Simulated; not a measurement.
K3Sb: frozen-core PAW against all-electron methods

```xyz
4
Lattice="0.0000 4.2465 4.2465 4.2465 0.0000 4.2465 4.2465 4.2465 0.0000" Properties=species:S:1:pos:R:3 pbc="T T T"
K     4.2465    4.2465    4.2465
K     6.3697    6.3697    6.3697
K     2.1233    2.1233    2.1233
Sb    0.0000    0.0000    0.0000
```

Atom numbers follow the list: K1, K2, K3, Sb4.

The cell is COD entry 1539468, as deposited and not checked against the literature; nothing was relaxed.

No spin–orbit coupling, which matters for the heavy atoms here.

Methods: DFT, PBE, PAW with the program's default frozen-core files, scalar-relativistic; DFT, PBE, all-electron LAPW, scalar-relativistic.

For PAW: a Γ-centred 7×7×7 k mesh, Fermi–Dirac smearing of 0.03 eV, cutoff 420 eV, no spin polarisation. LAPW targets a basis error of 0.5 meV/atom. The runs share mesh, smearing and spin set-up. Plane-wave (PAW) pressures include the program's estimate of the Pulay term.

Stress and pressure are positive in compression.

Levels count from the top of the valence band.

PAW results:

```json
{"quantity": "pressure (GPa)", "PAW": "0.31"}
{"quantity": "band gap (eV)", "PAW": "0.752"}
{"quantity": "highest filled level at X (eV)", "PAW": "-0.065"}
{"quantity": "lowest empty level at X (eV)", "PAW": "1.540"}
{"quantity": "highest filled level at U (eV)", "PAW": "-0.086"}
{"quantity": "lowest empty level at U (eV)", "PAW": "1.932"}
{"quantity": "highest filled level at K (eV)", "PAW": "-0.086"}
{"quantity": "lowest empty level at K (eV)", "PAW": "1.932"}
```

(1) What does LAPW (all electrons) give for the same quantities?

Answers

(1) 
```csv
quantity,LAPW
pressure (GPa),0.31
band gap (eV),0.752
highest filled level at X (eV),-0.065
lowest empty level at X (eV),1.540
highest filled level at U (eV),-0.086
lowest empty level at U (eV),1.932
highest filled level at K (eV),-0.086
lowest empty level at K (eV),1.932
```

Run times: of two timed runs behind this (inputs of 4 atoms), the shorter needed 18 s of wall time and the longer 27 s, on one thread (processor not recorded). The program was a development build.
